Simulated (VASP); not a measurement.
CaH2O2, 5 atoms in the cell. Symmetry: P3m1, No. 156, trigonal system. Conventional cell: a = 4.063 Å, b = 4.063 Å, c = 4.739 Å, α = 90.00°, β = 90.00°, γ = 120.00°. Around Ca (site symmetry 3m) lie 3 H at 2.35 Å and 6 O at 2.50 to 2.59 Å. Around H (site symmetry 3m) lie 1 O at 1.01 Å. H (site symmetry 3m) is surrounded by 1 O at 1.00 Å. O (site symmetry 3m) is surrounded by 1 H at 1.01 Å. Around O (site symmetry 3m) lie 1 H at 1.00 Å. The cell comes from a database or a generator and needn't be the stable form of this composition. The cell isn't the ideal one: strain +0.050 along x and y, +0.025 along z, atoms carried along.

* Program: VASP 6.6.1
* Task: single point
* Functional: PBE
* Dispersion: D3(BJ)
* Potentials or basis: VASP PAW PBE potentials, release 64 (Ca_sv, H, O)
* Cutoff: 520 eV
* k mesh: 9 × 9 × 6
* Occupations: gaussian, width 0.05 eV
* Spin: no spin polarisation
* Dipole correction: no
* Further INCAR settings: ALGO = Fast; EDIFF = 1e-07; NBANDS = 20

Potentials or basis: VASP PAW PBE potentials, release 64 (Ca_sv, H, O).

Run with:

```bash
$ cat potpaw_PBE.64/Ca_sv/POTCAR potpaw_PBE.64/H/POTCAR potpaw_PBE.64/O/POTCAR > POTCAR
$ mpirun -np 1 vasp_std > vasp.out
```

Hardware: 1 thread of Intel(R) Xeon(R) 6975P-C (Granite Rapids) (shared host).

Estimate the wall time of this run.

It took 110 s on 1 thread of Intel(R) Xeon(R) 6975P-C (Granite Rapids), on a shared host, peak memory 0.24 GiB. Counts: scf iterations 43, k points 62.
